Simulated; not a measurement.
**Cs2SeCl6: one run, from forces to fields**

One self-consistent run on Cs2SeCl6 (a database entry, slightly rescaled), nothing relaxed, to see gap or metal, charges, bonding, and the stress on the cell.

Computed, not measured: unnamed code, DFT, PBE, no spin polarisation, plane waves, PAW.

**1. The structure**

The structure is cubic, space group Fm-3m (No. 225). The conventional cell has a = 10.387 Å, b = 10.387 Å, c = 10.387 Å, α = 90.00°, β = 90.00°, γ = 90.00°. Se (site symmetry m-3m) is surrounded by 6 Cl at 2.44 Å. Cs (site symmetry -43m) has 12 Cl at 3.68 Å as nearest neighbours. Around Cl (site symmetry 4mm) lie 1 Se at 2.44 Å.

Coordinates:

```cif
data_structure
_symmetry_space_group_name_H-M 'P 1'
_symmetry_Int_Tables_number 1
_cell_length_a 7.3448
_cell_length_b 7.3448
_cell_length_c 7.3448
_cell_angle_alpha 60.000
_cell_angle_beta 60.000
_cell_angle_gamma 60.000
_cell_volume 280.18
loop_
_atom_site_label
_atom_site_type_symbol
_atom_site_fract_x
_atom_site_fract_y
_atom_site_fract_z
_atom_site_occupancy
Se1 Se 0.00000 0.00000 0.00000 1
Cs1 Cs 0.25000 0.25000 0.25000 1
Cs2 Cs 0.75000 0.75000 0.75000 1
Cl1 Cl 0.76500 0.23500 0.23500 1
Cl2 Cl 0.23500 0.76500 0.23500 1
Cl3 Cl 0.23500 0.76500 0.76500 1
Cl4 Cl 0.76500 0.23500 0.76500 1
Cl5 Cl 0.23500 0.23500 0.76500 1
Cl6 Cl 0.76500 0.76500 0.23500 1
```

It is a restart: the density comes from an earlier run on this cell.

**2. The run**

input.yaml reads:

```yaml
crystal:
  lattice:
    - [0.0, 5.193591, 5.193591]
    - [5.193591, 0.0, 5.193591]
    - [5.193591, 5.193591, 0.0]
  atoms:
    - { symbol: Se, position: [0.0, 0.0, 0.0] }
    - { symbol: Cs, position: [0.25, 0.25, 0.25] }
    - { symbol: Cs, position: [0.75, 0.75, 0.75] }
    - { symbol: Cl, position: [0.765, 0.235, 0.235] }
    - { symbol: Cl, position: [0.235, 0.765, 0.235] }
    - { symbol: Cl, position: [0.235, 0.765, 0.765] }
    - { symbol: Cl, position: [0.765, 0.235, 0.765] }
    - { symbol: Cl, position: [0.235, 0.235, 0.765] }
    - { symbol: Cl, position: [0.765, 0.765, 0.235] }
  symmetry: { tolerance: 0.0003 }
kpoints:
  mp_grid: { grid: [5, 5, 5], shift: [0, 0, 0] }
  band_path:
    path:
      - [0.0, 0.0, 0.0]
      - [0.5, 0.0, 0.5]
      - [0.625, 0.25, 0.625]
      - [0.375, 0.375, 0.75]
      - [0.0, 0.0, 0.0]
      - [0.5, 0.5, 0.5]
      - [0.5, 0.25, 0.75]
      - [0.5, 0.0, 0.5]
    npoints: 8
magnetization:
  spin_polarized: false
scf:
  occupations: { method: fermi_dirac }
  lower_state_search: "off"
  max_iter: 200
hamiltonian:
  pseudopotentials: { kind: paw }
  xc: pbe
basis:
  ecutwfc: 420
  fft_grid_basis: typed
output:
  forces: true
  stress: true
  eigenvalues: true
  bader: true
  populations: true
  elf: true
  write_potential: true
  volumetric_format: npy
  dos:
    e_range: [-12, 8]
    de: 0.05
    projected: { site_lists: { Cl: [Cl], Cs: [Cs], Se: [Se] } }
checkpoint:
  read: saved_state
```

The log of the run, cut to the lines that bear on the results:

```text
Warning: checkpoint.read: basis.xc_grid differs: saved 1, current 2 (points along each axis for each point of the dense box; where the key is left out runs that use forces, runs that use the stress, dielectric runs by a finite field, finite-displacement phonons, runs of [...]
Warning: RAYON_NUM_THREADS=1 ignored (pool sized by the plan → 1); use --threads N
[...]
Pseudopotentials: kind: paw
Pseudopotential: Se, paw, valence charge 16, recommended cutoff 420 eV (normal), Se.paw
Pseudopotential: Cs, paw, valence charge 9, recommended cutoff 420 eV (normal), Cs.paw
Pseudopotential: Cl, paw, valence charge 7, recommended cutoff 420 eV (normal), Cl.paw
Functional definition: PBE
[...]
Crystal: 9 atoms, lattice volume = 280.177 Å³
Basis set: ecut = 420 eV, 5577 PW (Γ), exchange–correlation on 100×100×100 points (8 copies of the dense FFT grid, shifted against one another)
Bands: 47, of which v1, the nominal top of the filled ones, is band 38 counted from 1 (37 counted from 0)
Symmetry: 48 space group operations
Space group: Fm-3m (ITA 225), of the structure as read, at distance tolerance 2.0e-3 Å
k-points: 10 of 125
[...]
SCF iter   1: F=—  HF=-23298.147988 eV  |F-HF|=—  |Δ(HF+E_count)|=         —  Δρ=2.15e-4  dr2=9.37e-5  ethr=1.81e-7  ⟨swp⟩=3.3  Hψ=3650  notcnv=0
[...]
SCF iter   5: F=-23298.148270 eV  HF=-23298.148270 eV  |F-HF|=8.75e-8  |Δ(HF+E_count)|=   4.98e-7  Δρ=3.47e-6  dr2=2.48e-8  ethr=1.32e-10  ⟨swp⟩=11.8  Hψ=3397  notcnv=0
[...]
NSCF: frozen V_eff on 57 k-points
SCF converged after 5 iterations
Free energy (F): -23298.148270 eV
[...]
E sigma→0 (E₀):  -23298.148269 eV
Entropy (-TS):   -0.000003 eV (-0.000 meV/atom)
Fermi energy:    3.590643 eV
[...]
--- Forces (eV/Å), atoms counted from 1 ---
  atom   1  Se    -0.00000000    -0.00000000     0.00000000
  atom   2  Cs    -0.00000000    -0.00000000    -0.00000000
  atom   3  Cs    -0.00000000     0.00000000     0.00000000
  atom   4  Cl    -0.06832683    -0.00000000     0.00000000
  atom   5  Cl     0.00000000    -0.06832683    -0.00000000
  atom   6  Cl     0.06832683     0.00000000    -0.00000000
  atom   7  Cl    -0.00000000     0.06832683     0.00000000
  atom   8  Cl     0.00000000     0.00000000    -0.06832683
[...]
--- Stress (GPa, compression-positive) ---
        0.696675       0.000000      -0.000000
       -0.000000       0.696675       0.000000
        0.000000      -0.000000       0.696675
  P = ⅓ Tr σ = 0.6967 GPa (6.967 kbar)
--- Band table (eV; the first three rows and the last of 10) ---
[...]
--- Löwdin populations: 9 sites ---
  site symbol       q [e]
     0     Se     14.9616
     1     Cs      8.2368
     2     Cs      8.2368
     3     Cl      7.3755
     4     Cl      7.3755
     5     Cl      7.3755
     6     Cl      7.3755
     7     Cl      7.3755
     8     Cl      7.3755
  spilling = 0.004103 (of n_electrons = 76.000000)
--- Bader charges: 9 sites ---
  site symbol  charge [e]  shift [e]
     0     Se      1.2137     0.0006
     1     Cs      0.8716     0.0000
     2     Cs      0.8716     0.0000
     3     Cl     -0.4928     0.0001
     4     Cl     -0.4928     0.0001
     5     Cl     -0.4928     0.0001
     6     Cl     -0.4928     0.0001
     7     Cl     -0.4928     0.0001
     8     Cl     -0.4928     0.0001
  estimated error of the sums over rays = 1.2e-4 e
```

Wall time 52 s (1 thread of an x86-64 CPU, shared host); peak memory 0.74 GiB.

**3. Forces on the atoms, stress on the cell**

The largest forces, with each atom's nearest neighbour:

```csv
atom,force (eV/Å),nearest,distance (Å),direction
Cl6,0.068,Se1,2.44,towards it
Cl4,0.068,Se1,2.44,towards it
Cl5,0.068,Se1,2.44,towards it
Cl8,0.068,Se1,2.44,towards it
Cl7,0.068,Se1,2.44,towards it
Cl9,0.068,Se1,2.44,towards it
```

Principal stresses (compression positive): 0.70, 0.70, 0.70 GPa; their mean, the pressure, is 0.70 GPa.

**4. The band path (bands.tsv)**

bands.tsv at the labelled points (eV, zero at the valence-band top on the mesh):

```csv
point,band 36,band 37,band 38,band 39,band 40,band 41
Γ,-0.19,-0.19,-0.19,3.03,3.03,3.03
X,-0.68,-0.21,0.00,3.22,3.22,3.38
U,-0.57,-0.30,0.00,3.07,3.33,3.36
K,-0.57,-0.30,0.00,3.07,3.33,3.36
Γ,-0.19,-0.19,-0.19,3.03,3.03,3.03
L,-0.41,-0.39,-0.16,2.61,3.47,3.47
W,-0.41,-0.41,0.01,3.18,3.30,3.30
X,-0.68,-0.21,0.00,3.22,3.22,3.38
```

The same bands between the corners:

```
distance (1/Å)  band 38  band 39
          0.00    -0.19     3.03
          0.15    -0.19     3.06
          0.30    -0.20     3.13
          0.45    -0.08     3.19
          0.60     0.00     3.22
          0.66     0.00     3.21
          0.71     0.00     3.17
          0.77     0.00     3.13
          0.82     0.00     3.07
          0.91    -0.01     3.06
          1.00    -0.01     3.06
          1.10    -0.01     3.06
          1.19     0.00     3.07
          1.35    -0.09     2.93
          1.51    -0.28     2.91
          1.67    -0.22     2.98
          1.83    -0.19     3.03
          1.96    -0.21     2.97
          2.09    -0.27     2.83
          2.22    -0.23     2.68
          2.35    -0.16     2.61
          2.46    -0.13     2.68
          2.57    -0.07     2.86
          2.68    -0.01     3.06
          2.78     0.01     3.18
          2.86     0.01     3.18
          2.93     0.00     3.20
          3.01     0.00     3.21
          3.08     0.00     3.22
```

**5. Total and projected density of states**

States per cell by energy window, from dos.tsv and pdos.tsv (tetrahedra; eV from the Fermi level):

```csv
from,to,total,Cl p,Cs p,Se p
-3.5,-3.0,4.41,4.14,0.09,0.00
-3.0,-2.5,6.03,5.81,0.10,0.01
-2.5,-2.0,11.45,11.12,0.12,0.02
-2.0,-1.5,6.95,6.78,0.03,0.01
-1.5,-1.0,1.15,1.01,0.00,0.00
-1.0,-0.5,0.00,0.00,0.00,0.00
-0.5,0.0,0.00,0.00,0.00,0.00
0.0,0.5,0.00,0.00,0.00,0.00
0.5,1.0,0.00,0.00,0.00,0.00
1.0,1.5,0.42,0.19,0.00,0.20
1.5,2.0,4.03,1.89,0.00,1.90
2.0,2.5,1.54,0.75,0.00,0.72
2.5,3.0,0.00,0.00,0.00,0.00
3.0,3.5,0.00,0.00,0.00,0.00
```

On the mesh the valence top lies at -1.39 eV and the conduction bottom at 1.26 eV on this scale.

**6. Charges**

Gathered by element (positive charge: electrons given up): Löwdin charges also hold the electrons that the projection spills.

```csv
element,atoms,Bader charge (e),Bader volume (Å³),Löwdin charge (e)
Se,1,+1.21,14.0,+1.04
Cs,2,+0.87,37.0,+0.76
Cl,6,-0.49,31.7,-0.38
```

Löwdin charges rest on a small set of atomic orbitals that misses 0.4 % of the electrons, so they need not add up to the cell's charge and can differ from Bader's even in sign.

**7. Maps of the fields**

Maps in the plane spanned by b and c at height 0.250 along a (axes of the input's cell), one cell: b runs left to right (22 points from zero), c bottom to top (22 points), 60° apart. Inside the augmentation spheres the fields are the smooth ones.

Valence density. Ten steps from '0' (0.01 e/Å³) to '9' (1.87 e/Å³), finer at the low end (step k begins (100^(k/10) - 1)/99 of the way up):
```
3455542111123455443333
4567765310124577764333
4679997531024689987533
4589999752113689999743
3579929964112589769864
3368988975211369979974
3246899985310247999975
3124678875310024688875
3112356664310002356654
2211233443210000123443
2233322221111111111222
2455543210012333211011
3567776420013455542101
3578888642124678765311
3578888864224689997531
2478836886323689899752
2368863887423579829964
2246888887532368999975
3124688887531246899975
3112467776531124678765
3211234555422112355654
3333222333222333334443
```

ELF. Ten even steps from '0' (0.01) to '9' (0.90):
```
1267751000002677410000
1589998300016999873100
2689999840017999998310
1588789982006999789830
0489637996003899438971
0179956997200589747984
1048999998400279999997
2005999998500027899997
2000489987400002589996
0000014664100000036762
0022100011000000000110
0478862000001454200000
2799998500014788762000
3899999960016899998400
1899537995006999999830
0699300798204999679981
0189700399601899538995
1049973599810499967997
2006999999820058998997
2000489999720004788886
0000016887400000145652
0022100132000221001211
```

Atoms within 0.2 Å of the plane, in fractions of b and c: Cs at (0.25, 0.25), Cl at (0.77, 0.23), Cl at (0.77, 0.77), Cl at (0.23, 0.77).

Along short contacts, where the density is least:

```csv
contact,length (Å),minimum at (fraction),density (e/Å³),ELF
Se1–Cl4,2.441,0.50,0.514,0.54
Cs2–Cl4,3.676,0.50,0.051,0.03
```

```
fraction  Se1–Cl4  Cs2–Cl4
     0.2     6.45     1.14
     0.3     1.36    0.538
     0.4    0.621    0.134
     0.5    0.514   0.0514
     0.6    0.723   0.0985
     0.7      1.3    0.376
     0.8     1.67     1.34
```

(Smooth valence density in e/Å³ at fractions of each contact.)

**8. Results**

```
                                      quantity                           value
                                 largest force                0.068 eV/Å on Cl
                                      pressure                         0.7 GPa
formation energy (elements from separate runs)                   -1.21 eV/atom
                           gap (mesh and path)               2.60 eV, indirect
                              least direct gap                         2.77 eV
                                 Bader charges  Se +1.21, Cs +0.87, Cl -0.49 e
```

The levels show a gap of 2.60 eV, with the least direct gap at 2.77 eV; within 0.7 eV of the edges the states project mainly on Cl p (96 %) below and Se p (47 %) and Cl p (47 %) above. A semilocal functional usually gives too small a gap. The atoms are not at rest: the largest force, 0.07 eV/Å, acts on Cl. Against the elements' reference phases (Se trigonal (grey) selenium, Cs bcc, Cl2 molecule; separate runs with the same functional) the formation energy is -1.21 eV per atom, which says nothing yet of rival compounds. By Bader's partition Se gives up most (+1.21 e) and Cl takes most (-0.49 e).
